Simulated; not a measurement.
## ZrH₂: all-electron results

```
Zr H
1.0
    -1.76000    1.76000    2.22450
     1.76000   -1.76000    2.22450
     1.76000    1.76000   -2.22450
Zr H
1 2
Direct
  0.00000 0.00000 0.00000
  0.75000 0.25000 0.50000
  0.25000 0.75000 0.50000
```

Atoms are numbered in the order listed.

The conventional cell has a = 3.520 Å, b = 3.520 Å, c = 4.449 Å, α = 90.00°, β = 90.00°, γ = 90.00°. Zr (atom 1) is surrounded by 8 H at 2.08 Å. Around H (atom 2) lie 4 Zr at 2.08 Å and 2 H at 2.22 Å.

The cell is COD entry 2310940, as deposited and not checked against the literature; nothing was relaxed. It is an old determination, and later ones may differ.

All numbers are computed: DFT, PBE, all-electron LAPW, scalar-relativistic; DFT, PBE, PAW with the program's default frozen-core files, scalar-relativistic.

For LAPW: a Γ-centred 12×12×12 k mesh, Fermi–Dirac smearing of 0.02 eV, basis error target 1 meV/atom, no spin polarisation. PAW takes a cutoff of 420 eV at this cell. The runs share mesh, smearing and spin set-up. Values come from LAPW unless marked.

| Property | Result |
| --- | --- |
| Bader charges (from the PAW run) | Zr1 +1.49, H2 -0.75 e |
| Löwdin charges (with 0.06 e of the cell spilling out of the atomic basis, so their sizes and signs hang on that basis) | Zr1 0.40, H2 -0.17 e |
| Pressure at this cell | 0.34 GPa |
| Volume per atom | 62.0 bohr³ |

(1) Band gap: what does the calculation give?

(2) Stress xx, yy, zz (compression positive): what does the calculation give?

(3) Density of states at the Fermi level (0.2 eV bin): what does the calculation give?

Results:

(1) none: bands cross the Fermi level, a metal.

(2) 0.73, 0.73, -0.42 GPa.

(3) 0.49 states/eV per cell.

Cost: two timed runs behind this (inputs of 3 atoms) needed 19 s of wall time each, on one thread (processor not recorded). The program was a development build.
